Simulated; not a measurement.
Here is a calculation.

The input input.yaml:

```yaml
crystal:
  lattice:
    - [3.187, 0.0, 0.0]
    - [0.0, 3.187, 0.0]
    - [0.0, 0.0, 3.187]
  atoms:
    - { symbol: Ta, position: [0.5, 0.5, 0.5] }
    - { symbol: Ru, position: [0.0, 0.0, 0.0] }
kpoints:
  mp_grid: { grid: [8, 8, 8] }
  band_path:
    path:
      - [0.0, 0.0, 0.0]
      - [0.0, 0.5, 0.0]
      - [0.5, 0.5, 0.0]
      - [0.0, 0.0, 0.0]
      - [0.5, 0.5, 0.5]
      - [0.0, 0.5, 0.0]
    npoints: 8
scf:
  occupations: { method: fermi_dirac, width: 0.05 }
hamiltonian:
  xc: pbesol
  pseudopotentials: { kind: all_electron, lapw: { basis_error: 0.001 } }
output:
  forces: true
  stress: true
  eigenvalues: true
```

Potentials or basis: all-electron LAPW, scalar-relativistic.

Run with:

```bash
$ dft run input.yaml --threads 1 --pin off --max-ram 3072MiB --backend cpu --events-out ev --progress --plain --runs-dir out
```

(1) What does it give for the pressure?

(2) Estimate the band gap along the path.

Answers

(1) -10.6 GPa.

(2) none (metal or under the smearing width).

Caveat: spin-orbit coupling is left out, which moves the levels of the heavy elements.

Run time: the PBEsol band structure behind this (2 atoms in its input) took 23 s (wall time) on one thread of Arm Neoverse V1, with a peak memory of 0.35 GiB. The host was shared, so the time is rough. The program was a development build.
